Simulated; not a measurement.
Wanted: the native input for a run.

```
Task                                : band structure
Functional                          : LDA
Potentials or basis                 : built-in PAW
Cutoff                              : 420 eV (not typed: the program's choice for these potentials)
k mesh                              : 8 × 8 × 4
Occupations                         : fermi-dirac, width 0.05 eV
Spin                                : no spin polarisation
Path                                : [["G", "M", "K", "G", "A", "L", "H", "A"], ["L", "M"], ["K", "H"]]
Points for each segment of the path : 14
```

GaP:

```
Ga P
1.0
     3.84172    0.00000    0.00000
    -1.92086    3.32703    0.00000
     0.00000    0.00000    6.33293
Ga P
2 2
Cartesian
  0.0000 2.2180 0.0003
  1.9209 1.1090 3.1668
  0.0000 2.2180 2.3682
  1.9209 1.1090 5.5346
```

Measurements of this composition are mostly on another form, of space group No. 216.

The input as run:

input.yaml

```yaml
crystal:
  lattice:
    - [3.8417188846, 0.0, 0.0]
    - [-1.9208594423, 3.3270261483, 0.0]
    - [0.0, 0.0, 6.33293273]
  atoms:
    - { symbol: Ga, position: [0.3333333333, 0.6666666667, 5.449e-05] }
    - { symbol: Ga, position: [0.6666666667, 0.3333333333, 0.50005449] }
    - { symbol: P, position: [0.3333333333, 0.6666666667, 0.37394551] }
    - { symbol: P, position: [0.6666666667, 0.3333333333, 0.87394551] }
hamiltonian:
  xc: lda
  pseudopotentials: { kind: paw }
kpoints:
  mp_grid: { grid: [8, 8, 4] }
  band_path:
    path:
      - [[0.0, 0.0, 0.0], [0.5, 0.0, 0.0], [0.3333333333, 0.3333333333, 0.0], [0.0, 0.0, 0.0], [0.0, 0.0, 0.5], [0.5, 0.0, 0.5], [0.3333333333, 0.3333333333, 0.5], [0.0, 0.0, 0.5]]
      - [[0.5, 0.0, 0.5], [0.5, 0.0, 0.0]]
      - [[0.3333333333, 0.3333333333, 0.0], [0.3333333333, 0.3333333333, 0.5]]
    npoints: 14
scf:
  occupations: { method: fermi_dirac, width: 0.05 }
  n_extra_bands: 10
output:
  forces: true
  stress: true
  eigenvalues: true
  fatbands: true
```

Potentials or basis: built-in PAW.

Launch:

```bash
$ dft run input.yaml --threads 2 --pin off --max-ram 5632MiB --backend cpu --events-out ev --progress --plain --runs-dir out
```

It gave:

| Property | Result |
| --- | --- |
| Pressure | -2.8 GPa |
| Largest force | 0.008 eV/Å |
| Band gap on the k mesh | 1.20 eV, direct |
| Band gap along the path | 1.20 eV, direct |

Caveat: the PAW data sets come from PBE, with cores solved anew for the run's functional, which leaves a small shift of forces and pressure.

It took 17 s on 2 threads of Arm Neoverse V1, on a shared host, peak memory 0.39 GiB.
